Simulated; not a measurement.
## TaSe2: equation of state with LDA

The system is TaSe2.

```xyz
3
Lattice="1.7359 1.0022 6.7393 -1.7359 1.0022 6.7393 0.0000 -2.0044 6.7393" Properties=species:S:1:pos:R:3 pbc="T T T"
Ta    0.0000    0.0000   20.2165
Se    0.0000    0.0000   11.8107
Se    0.0000    0.0000   15.1409
```

Measurements of this composition are mostly on another form, of space group No. 194.

* Program: an electronic-structure code
* Task: equation of state
* Functional: LDA
* Potentials or basis: all-electron LAPW, scalar-relativistic
* Basis error allowed: 0.002 eV/atom
* k mesh: 9 × 9 × 9
* Occupations: fermi-dirac, width 0.05 eV
* Spin: no spin polarisation

The equilibrium volume is 22.26 Å³/atom and the bulk modulus at fixed shape and positions is 116 GPa. The pressure derivative of the bulk modulus is 4.2.

Energy against volume, from the lowest point:
```tsv
volume (Å³/atom)	energy (meV/atom)
22.043	0.00
22.512	0.20
22.981	7.20
23.449	20.12
23.918	38.53
24.387	61.78
24.856	89.37
```

All runs of the series together: 9.8 min on 2 threads of Arm Neoverse V2, with other jobs on the host.

Caveat: the cell was scaled at fixed shape and fractional positions, which overstates the stiffness of a crystal with free parameters, most of all of layers and chains. Spin-orbit coupling is left out, which matters for the levels of Ta.
